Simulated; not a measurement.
Runs of the program on GeSe2. The structure is tetragonal, space group I-42d (No. 122). The conventional cell has a = 5.937 Å, b = 5.937 Å, c = 9.571 Å, α = 90.00°, β = 90.00°, γ = 90.00°. Se (site symmetry 2) has 2 Ge at 2.37 Å as nearest neighbours. Around Ge (site symmetry -4) lie 4 Se at 2.37 Å. The cell comes from a database or a generator and needn't be the stable form of this composition.

```tsv
task	level	cell	cutoff (eV)	points for each segment of the path	gap on the mesh (eV)	pressure (GPa)	relaxed volume (Å³/atom)	largest force (eV/Å)
band structure	LDA	as given	420	14	1.52	(a)	-	0.03
relaxation of cell and atoms	LDA	relaxed	420	-	1.03	0.0	25.14	-
band structure	PBEsol	as given	420	14	(b)	-0.3	-	0.11
relaxation of cell and atoms	PBEsol	relaxed	420	-	(c)	0.0	26.89	-
band structure	r2SCAN	as given	500	14	1.98	0.0	-	0.02
```

Alike in all rows: potentials or basis built-in PAW; no spin polarisation; k mesh 6 × 6 × 6; smearing fermi-dirac 0.05 eV.

Fill in the values left out.

(a) -1.8; (b) 1.60; (c) 1.35.

Caveats: the PAW data sets come from PBE, with cores solved anew for the run's functional, which leaves a small shift of forces and pressure; the plane-wave basis is chosen anew once the cell has moved, so the energies of steps on either side of that aren't comparable (some runs).

A k mesh can miss the band edges, and the runs leave out spin-orbit coupling on Ge, Se.

Runs at the PBE level aren't shown here.

Wall times with 6 atoms in the input: PBEsol band structure, 60 s; PBEsol cell relaxation, 92 s; r2SCAN band structure, 94 s; LDA band structure, 98 s; LDA cell relaxation, 2 min. They ran on one thread of Intel Xeon at 2.3 GHz. Each time covers all that its run computed. The hosts were shared with other jobs. The program was a development build.
